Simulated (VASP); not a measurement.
ScF3:

```
Sc F
1.0
     4.01245    0.00000    0.00000
     0.00000    4.01245    0.00000
     0.00000    0.00000    4.01245
Sc F
1 3
Direct
  0.00000 0.00000 0.00000
  0.50000 0.00000 0.00000
  0.00000 0.50000 0.00000
  0.00000 0.00000 0.50000
```

* Program: VASP 6.6.1
* Task: relaxation of cell and atoms
* Functional: LDA
* Potentials or basis: VASP PAW LDA potentials, release 64 (Sc_sv, F)
* Cutoff: 600 eV
* k mesh: 8 × 8 × 8
* Occupations: gaussian, width 0.03 eV
* Spin: no spin polarisation

At the start: pressure -2.4 GPa; volume 16.15 Å³/atom.

Problem. How do energy, volume and symmetry change on relaxing?

Solution. Over 3 steps the energy falls by 3.0 meV/atom and the volume is 15.77 Å³/atom (-2.4 %); space group Pm-3m (No. 221, to 0.05 Å).

The path:
```csv
step,energy change (eV),largest force (eV/Å),pressure (GPa),volume (Å³)
1,0.0000,0.0000,-2.42,64.60
2,-0.0091,0.0000,1.22,62.35
3,-0.0119,0.0000,0.00,63.06
```

Final structure:
```
Sc F
1.0
     3.98033    0.00000    0.00000
     0.00000    3.98033    0.00000
     0.00000    0.00000    3.98033
Sc F
1 3
Cartesian
  0.0000 0.0000 0.0000
  1.9902 0.0000 0.0000
  0.0000 1.9902 0.0000
  0.0000 0.0000 1.9902
```

Timing: the LDA cell relaxation behind this (4 atoms in its input) took 37 s of wall time on one MPI rank of Intel Xeon 6975P-C (Granite Rapids). Command: `mpirun -np 1 vasp_std > vasp.out`. The host was shared with other jobs.
